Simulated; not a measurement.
ScF$_{3}$, DFT, PBEsol, all-electron LAPW, scalar-relativistic, run on 1 thread of Arm Neoverse V1 on a shared host.

The cell is a database entry far from equilibrium at this level of theory, probably a faulty or high-pressure entry; it serves as a test geometry alone. It is an old determination, and later ones may differ. The listed cell was then made from it by scaling, straining or moving an atom.

Command: `dft run input.yaml --threads 1 --pin off --max-ram 4096MiB --backend cpu --events-out ev --progress --plain --runs-dir out`

```yaml
crystal:
  lattice:
    - [2.8239410421, 1.6304031208, 2.3314381958]
    - [-2.8239410421, 1.6304031208, 2.3314381958]
    - [0.0, -3.2608062416, 2.3314381958]
  atoms:
    - { symbol: Sc, position: [0.0, 0.0, 0.0] }
    - { symbol: F, position: [0.5, 0.275, 0.725] }
    - { symbol: F, position: [0.725, 0.5, 0.275] }
    - { symbol: F, position: [0.275, 0.725, 0.5] }
kpoints:
  mp_grid: { grid: [8, 8, 8] }
  band_path:
    path:
      - [0.0, 0.0, 0.0]
      - [0.5, 0.5, 0.5]
      - [0.5073083192, 0.4926916808, 0.5]
      - [0.5, -0.4926916808, 0.4926916808]
      - [0.5, 0.0, 0.0]
      - [0.0, 0.0, 0.0]
      - [0.4963458404, -0.4963458404, 0.0]
      - [0.5036541596, 0.0, 0.4963458404]
      - [0.5, 0.0, 0.5]
    npoints: 5
scf:
  occupations: { method: fermi_dirac, width: 0.01 }
hamiltonian:
  xc: pbesol
  pseudopotentials: { kind: all_electron, lapw: { basis_error: 0.0005 } }
output:
  forces: true
  stress: true
  eigenvalues: true
```

(1) How large is the problem that the program sets up?

(2) Estimate the wall time and the peak memory.

Results:

(1) 65 irreducible k-points, 781 plane waves at Γ, 23 bands.

(2) 72 s of wall time for 12 SCF iterations, with a peak of 0.43 GiB. Times on shared machines scatter by tens of per cent.
